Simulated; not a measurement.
# YGa: do energies and stresses tell the same story?

Computed with an electronic-structure code, DFT PBE, scalar-relativistic, plane waves, PAW.

Cutoff 420 eV; k points 10×10×10 on the computed 4-atom cell (Γ-centred); Gaussian smearing, width 0.10 eV; no spin polarisation.

Relaxed cell: Cmcm, a = 4.346 Å, b = 10.918 Å, c = 4.066 Å, α = 90.00°, β = 90.00°, γ = 90.00°, 4 atoms in the primitive cell. Whether it is the stable form of this composition wasn't checked.

Energies at zero smearing and pressures from the stress tensor, at volumes with shape and atoms relaxed:
```csv
V (Å³/atom),E − E(first) (meV/atom),P (GPa)
21.223,0.00,11.13
21.947,-42.36,7.69
22.670,-70.21,4.72
23.394,-85.63,2.17
24.117,-90.38,-0.01
24.841,-86.02,-1.87
25.564,-73.86,-3.46
26.529,-47.49,-5.22
```

Problem. Check P = −dE/dV between neighbouring volumes, and get the bulk modulus from the pressures alone.

Solution. With 1 eV/Å³ = 160.2 GPa:
```
middle V (Å³/atom)  −ΔE/ΔV (GPa) mean P (GPa)
            21.585         9.379         9.410
            22.309         6.169         6.203
            23.032         3.414         3.447
            23.756         1.053         1.083
            24.479        -0.967        -0.940
            25.203        -2.693        -2.669
            26.047        -4.379        -4.344
```

The two differ by 0.03 GPa at most. The mean of two end pressures misses the average over a step by about ΔV² P″/12, up to 0.04 GPa here; with that taken off 0.01 GPa remains. Around V = 24.117 Å³/atom, the two neighbours give B = −V ΔP/ΔV = 24.117 × 4.05 / 1.447 = 67.4 GPa, against B0 = 67.1 GPa from the Birch–Murnaghan fit of the energies.

Wall-clock times with 4 atoms in the input, where recorded: PBE fixed-volume relaxation (7 runs), 66 to 90 s each on one thread (processor not recorded); PBE single point, 91 s on one thread (processor not recorded); PBE cell relaxation, 2.2 min on one thread of AMD EPYC 7B13 (Zen 3). This isn't a like-for-like benchmark. Some hosts were shared with other jobs. The program was a development build.
